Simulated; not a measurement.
# SnS (Fm-3m): relaxation of the atoms with PBE

Aim: the relaxation of the atoms of SnS with PBE.

Everything below comes from runs of the program. Logs are shortened: lines on timing, memory, paths and dates and some standing lists are left out, and cuts for length are marked.

## (1) The undisturbed crystal

The structure is cubic, space group Fm-3m (No. 225). The conventional cell has a = 5.800 Å, b = 5.800 Å, c = 5.800 Å, α = 90.00°, β = 90.00°, γ = 90.00°. Sn (site symmetry m-3m) has 6 S at 2.90 Å as nearest neighbours. S (site symmetry m-3m) has 6 Sn at 2.90 Å as nearest neighbours.

Measurements of this composition are mostly on another form, of space group No. 62.

## (2) Relaxation of the atoms, PBE (strain = 0.02)

input.yaml

```yaml
crystal:
  lattice:
    - [0.0, 2.958, 2.9]
    - [2.958, 0.0, 2.9]
    - [2.958, 2.958, 0.0]
  atoms:
    - { symbol: Sn, position: [0.5, 0.5, 0.5] }
    - { symbol: S, position: [0.0, 0.0, 0.0] }
kpoints:
  mp_grid: { grid: [8, 8, 8] }
scf:
  occupations: { method: fermi_dirac, width: 0.05 }
hamiltonian:
  xc: pbe
  pseudopotentials: { kind: all_electron, lapw: { basis_error: 0.001 } }
output:
  forces: true
  stress: true
relax:
  f_tol: 0.01
  max_steps: 60
```

Potentials or basis: all-electron LAPW, scalar-relativistic.

Started as:

```console
dft run input.yaml --threads 1 --pin off --max-ram 3072MiB --backend cpu --events-out ev --progress --plain --runs-dir out
```

Standard output:

```text
Warning: RAYON_NUM_THREADS=1 ignored (pool sized by the plan → 1); use --threads N
The last accepted step is kept in <dir> (removed where the run ends without a failure and the disk answers)
LAPW: plane waves up to 7.123 Å⁻¹, error target 1.0e-3 eV per atom; small_component_spin mean_spin; S in spheres of 1.247 Å, 14 of its electrons in bands, Dirac shells []; Sn in spheres of 1.566 Å, 22 of its electrons in bands, Dirac shells [] (how accurate: hamiltonian.pseudopotentials.lapw.basis_error, Limitations)
Engine: dft, x86_64-unknown-linux-gnu
Pseudopotentials: kind: all_electron
Pseudopotential: Sn, LAPW, valence charge 22, lapw/all_electron/scalar/gaussian/Sn, Koelling and Harmon's equation, gaussian nucleus
Pseudopotential: S, LAPW, valence charge 14, lapw/all_electron/scalar/gaussian/S, Koelling and Harmon's equation, gaussian nucleus
Functional definition: PBE
  parameter kappa = 0.804
  parameter beta = 0.06672455060314922
  exchange = pbe_x(kappa = kappa, mu = beta*pi^2/3)
  correlation = pbe_c(beta = beta)
Crystal: 2 atoms, lattice volume = 50.749 Å³
Basis set: ecut = 193.3044840368431 eV, 323 PW (Γ), exchange–correlation at level 2
Bands: 22, of which v1, the nominal top of the filled ones, is band 18 counted from 1 (17 counted from 0)
Symmetry: 16 space group operations
Space group: I4/mmm (ITA 139), of the structure as read, at distance tolerance 3.7e-5 Å
k-points: 59 of 512
Non-local potential: Sn, projectors of the file, none
Non-local potential: S, projectors of the file, none
Initial density: superposition of atomic densities (chi_scale 0.1, normalization cell, long waves kept (reshape's long-wave potential 0.00 eV rms))
Initial wavefunctions: plane waves of lowest kinetic energy (no species holds an atomic orbital)
Functional: x = pbe(κ = 0.804, μ = 0.2195149727645171), c = pbe(β = 0.06672455060314922)
iter 1 solved again at ethr=3.20e-3 eV; its pass at ethr=1.00e-1 eV (dr2=1.15e0 eV) is discarded
SCF iter   1: F=—  HF=-178953.295537 eV  |F-HF|=—  |Δ(HF+E_count)|=         —  Δρ=3.15e-2  dr2=1.15e0  ethr=3.20e-3  ⟨swp⟩=2.0  Hψ=8517  notcnv=0
preconditioner: auto → none  [insulator: Δε(μ)=0.140 eV  Ē_g=17.196 eV  σ=0.050 eV  W_gap=0.61  n_scr=14 (ndim 8)  ℏωp=23.3 eV  f_vac=0.006  D(μ)=0.10/eV (n_scr^D=0)  ε∞_Penn≈2.8]
iter 2 solved again at ethr=2.49e-4 eV; its pass at ethr=3.20e-3 eV (dr2=8.97e-2 eV) is discarded
SCF iter   2: F=—  HF=-178952.995849 eV  |F-HF|=—  |Δ(HF+E_count)|=   3.00e-1  Δρ=1.12e-2  dr2=8.98e-2  ethr=2.49e-4  ⟨swp⟩=2.0  Hψ=6984  notcnv=0
SCF iter   3: F=—  HF=-178952.928608 eV  |F-HF|=—  |Δ(HF+E_count)|=   6.72e-2  Δρ=4.32e-3  dr2=1.32e-2  ethr=2.49e-4  ⟨swp⟩=2.4  Hψ=4153  notcnv=0
SCF iter   4: F=—  HF=-178952.930768 eV  |F-HF|=—  |Δ(HF+E_count)|=         —  Δρ=4.94e-4  dr2=1.30e-4  ethr=3.67e-5  ⟨swp⟩=2.1  Hψ=4031  notcnv=0
the basis was enlarged: its passes take 45.0 KiB over the memory plan, 1 of 1 planned eigensolver slots
SCF iter   5: F=—  HF=-178952.930657 eV  |F-HF|=—  |Δ(HF+E_count)|=   1.11e-4  Δρ=1.70e-4  dr2=2.13e-5  ethr=3.62e-7  ⟨swp⟩=2.8  Hψ=3999  notcnv=0
SCF iter   6: F=—  HF=-178952.930660 eV  |F-HF|=—  |Δ(HF+E_count)|=   3.18e-6  Δρ=4.95e-5  dr2=2.64e-6  ethr=5.93e-8  ⟨swp⟩=2.9  Hψ=4021  notcnv=0
SCF iter   7: F=-178952.930660 eV  HF=-178952.930660 eV  |F-HF|=3.60e-8  |Δ(HF+E_count)|=   9.00e-8  Δρ=5.84e-6  dr2=2.02e-8  ethr=7.33e-9  ⟨swp⟩=2.1  Hψ=3902  notcnv=0
SCF 1 converged in 7 iterations: F = -178952.930660 eV  dr2 = 2.02e-8
relax step   1: F+E_penalty+E_count = -178952.93065992 eV  Δ(F+E_penalty+E_count) = +0.000e0 eV  max|allowed force component| = 5.916e-31 eV/Å  Δτ_max = 0.0000 Å  (7 SCF iters, accepted)
SCF converged after 7 iterations
Free energy (F): -178952.930660 eV
Harris-Foulkes:  -178952.930660 eV  (|F-HF|=3.60e-8)
Internal energy: -178952.930548 eV  (E = F + TS)
E sigma→0 (E₀):  -178952.930604 eV
Entropy (-TS):   -0.000112 eV (-0.056 meV/atom)
Fermi energy:    10.285620 eV
--- Per-component energies (eV) ---
  E_band       = -1998.431844
  E_kinetic    = 187693.557400
  E_xc         = -5194.503917
  E_electrostatic = -361451.984031  (all electrons and nuclei)
  E_smearing   = -0.000112  (= −TS)
  E_closure    = 0.000000  (closes the sum)
  E_atoms      = -178944.192787  (free atoms, spherical and without spin; not in F)
  Σ components = -178952.930660   (vs F -178952.930660, Δ=0.00e0)
  Basis errors (estimates in eV, not in F): energy 3.6e-4 per atom: plane waves 3.4e-4 (1.9e-4 summed), levels above the bands 6.1e-38, relativity 3.8e-8, radial functions 2.2e-5, core shells 1.1e-9; eigenvalues (radial functions only) 2.9e-6; not estimated: angular momenta, meshes, grids; target (lapw.basis_error) 1.0e-3; muffin-tin radii S 1.247 Å, Sn 1.566 Å
--- Forces (eV/Å), atoms counted from 1 ---
  atom   1  Sn    -0.00000000     0.00000000     0.00000000
  atom   2  S     -0.00000000     0.00000000     0.00000000
  max |Σ_I F_I| component: 1.97e-30 eV/Å
--- Stress (GPa, compression-positive) ---
       -1.532878       0.000000       0.000000
        0.000000      -1.532878       0.000000
        0.000000       0.000000       0.633098
  P = ⅓ Tr σ = -0.8109 GPa (-8.109 kbar)
--- Relaxed structure (1 steps of the walk, 1 accepted, 0 SCFs on fresh bases) ---
  F+E_penalty+E_count = -178952.93065992 eV   max|allowed force component| = 5.916e-31 eV/Å
  atoms:
    - { symbol: Sn, position: [0.49999999999999994, 0.49999999999999994, 0.5] }
    - { symbol: S, position: [0.0, 0.0, 0.0] }
```

Wall time 13 s (1 thread of Intel Xeon at 2.70GHz, shared host); peak memory 0.35 GiB.

Results:

```yaml
Free_energy: -178952.9307 eV
Pressure_after_relaxing: -0.8 GPa
```

Stress tensor (GPa, compression positive):
```
-1.53  0.00  0.00
 0.00 -1.53  0.00
 0.00  0.00  0.63
```

Final structure:
```cif
data_structure
_symmetry_space_group_name_H-M 'P 1'
_symmetry_Int_Tables_number 1
_cell_length_a 4.1424
_cell_length_b 4.1424
_cell_length_c 4.1832
_cell_angle_alpha 59.674
_cell_angle_beta 59.674
_cell_angle_gamma 60.653
_cell_volume 50.75
loop_
_atom_site_label
_atom_site_type_symbol
_atom_site_fract_x
_atom_site_fract_y
_atom_site_fract_z
_atom_site_occupancy
Sn1 Sn 0.50000 0.50000 0.50000 1
S1 S 0.00000 0.00000 0.00000 1
```

Caveat: the relaxation stopped at its first step, so nothing moved.
